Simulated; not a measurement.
**Ta₂Ni under pressure: fit and missing row**

Ta₂Ni, I4/mcm, a = 6.161 Å, c = 4.809 Å. The structure is a COD entry; whether it is the stable form wasn't checked. The program: PBEsol, PAW, 420 eV, Γ-centred 10×10×10 mesh on 6 atoms, Gaussian smearing 0.10 eV; no spin polarisation. Cell and atoms are relaxed at each pressure, and no other structure is tried, so the rows at high pressure may lie past a change of phase.

| V (Å³/atom) | P (GPa) |
| --- | --- |
| ? | 89.99 |
| 13.006 | 50.02 |
| 13.914 | 24.96 |
| 14.520 | 11.99 |
| 14.965 | 3.99 |
| 15.150 | 1.00 |
| 15.215 | -0.01 |
| 15.281 | -1.02 |

Take V0 = 15.215 Å³/atom, count pressures from its P0 = -0.01 GPa, fit the third-order Birch–Murnaghan form to the other rows, and predict the missing volume.

With the Eulerian strain f = ½[(V0/V)^(2/3) − 1] and y = (P − P0)/[3f(1 + 2f)^(5/2)], the form is the line y = B0 + 1.5 B0 (B0′ − 4) f. Rows (f, y): 0.05512, 232.9; 0.03070, 233.6; 0.01583, 233.7; 0.00555, 233.7; 0.00143, 233.8; -0.00144, 235.5. Means f = 0.01787, y = 233.87; Σ(Δf)² = 0.002351, ΣΔfΔy = -0.06748; the slope is their ratio. y = 234.4 − 28.70 f GPa, so B0 = 234.4 GPa and B0′ = 4 + 2 × (-28.70)/(3 × 234.4) = 3.92. P = 89.99 GPa is met at f = 0.08672 (y = 231.91), so V = V0 (1 + 2f)^(−3/2) = 11.970 Å³/atom. The run gave 11.970 Å³/atom, the same to the digits shown. The form still works here, 78 % of the fitted range beyond its end.

Spin–orbit coupling is left out, which can shift energies with elements as heavy as these.

Cost: 8 of the runs behind this (inputs of 6 atoms) took 96 s to 3.4 min of wall time each (median 1.9 min), on one thread of Arm Neoverse V1 or Arm Neoverse V2. Of these: PBEsol cell relaxation, 3.4 min. Launch command: `dft run input.yaml --threads 1 --pin off --max-ram 2560MiB --backend cpu --events-out ev --progress --plain --runs-dir out`. The hosts were shared, so the times are rough. The program was a development build.
